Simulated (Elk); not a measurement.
**Bands of TePb**

```
Te Pb
1.0
     0.00000    3.27090    3.27090
     3.27090    0.00000    3.27090
     3.27090    3.27090    0.00000
Te Pb
1 1
Direct
  0.00000 0.00000 0.00000
  0.50000 0.50000 0.50000
```

Atom numbers follow the list: Te1, Pb2.

The cell is the one relaxed in the Materials Project (mp-19717), not relaxed further here; entries there can be hypothetical.

No spin–orbit coupling, which matters for the heavy atoms here.

These are results of DFT, PBE, all-electron APW+lo, Dirac cores, scalar-relativistic bands (Elk 11.2.3 with local patches), not measurements.

Sampling and basis: a Γ-centred 6×6×6 k mesh, Fermi–Dirac smearing of 0.0272 eV, R·Kmax = 8 on the mean sphere radius, lmax = 10, no spin polarisation; no run of a second program bears this one out, and levels, gaps and moments can depend on Elk's basis and start.

Points in fractions of the reciprocal vectors of this cell: Γ (0, 0, 0), X (0.5, 0, 0.5), U (0.625, 0.25, 0.625), K (0.375, 0.375, 0.75), L (0.5, 0.5, 0.5), W (0.5, 0.25, 0.75). The path joins them by straight lines in the order Γ–X–U–K–Γ–L–W–X; legs that retrace an earlier one aren't tabulated. Energies are in eV from the top of the valence band.

(1) Is there a gap, and where are the band edges?

(2) List the levels between -20 and 10 eV at the symmetry points.

(3) What is the character of the state at the top of the valence band on the path?

(4) What is the character of the state at the bottom of the conduction band on the path?

Answers

(1) 0.80 eV, direct at L (0.5, 0.5, 0.5).

(2) 
Γ: -16.61 (×2), -16.61 (×3), -11.72, -5.69, -1.21 (×3), 4.04 (×3), 5.91 (×3), 7.48, 7.57, 8.05 (×2)
X: -16.67, -16.62, -16.60, -16.59 (×2), -10.17, -7.24, -4.21, -2.59 (×2), 3.46, 5.35 (×2), 6.50
U: -16.65, -16.61, -16.61, -16.59 (×2), -10.08, -7.83, -3.85, -2.11, -1.93, 3.55, 3.74, 5.20, 5.82, 8.88, 9.22
K: -16.65, -16.61, -16.61, -16.59 (×2), -10.08, -7.83, -3.85, -2.11, -1.93, 3.55, 3.74, 5.20, 5.82, 8.88, 9.22
L: -16.63 (×2), -16.61, -16.59 (×2), -10.38, -8.40, -0.77 (×2), 0.00, 0.80, 1.36 (×2), 8.38, 9.26, 9.42 (×2)
W: -16.65, -16.62, -16.60 (×2), -16.59, -10.02, -7.86, -3.53 (×2), -0.30, 1.71, 5.22 (×2), 6.79 (×2)

(3) Te p 42 %, Pb s 21 % inside the spheres, with 36 % between them (or in higher l).

(4) Pb p 30 %, Te s 12 %, Te d 2 % inside the spheres, with 55 % between them (or in higher l).

Cost: the Elk run behind this (2 atoms in its input) took 59 s of wall time on one thread (processor not recorded). The command was `OMP_NUM_THREADS=1 elk`.
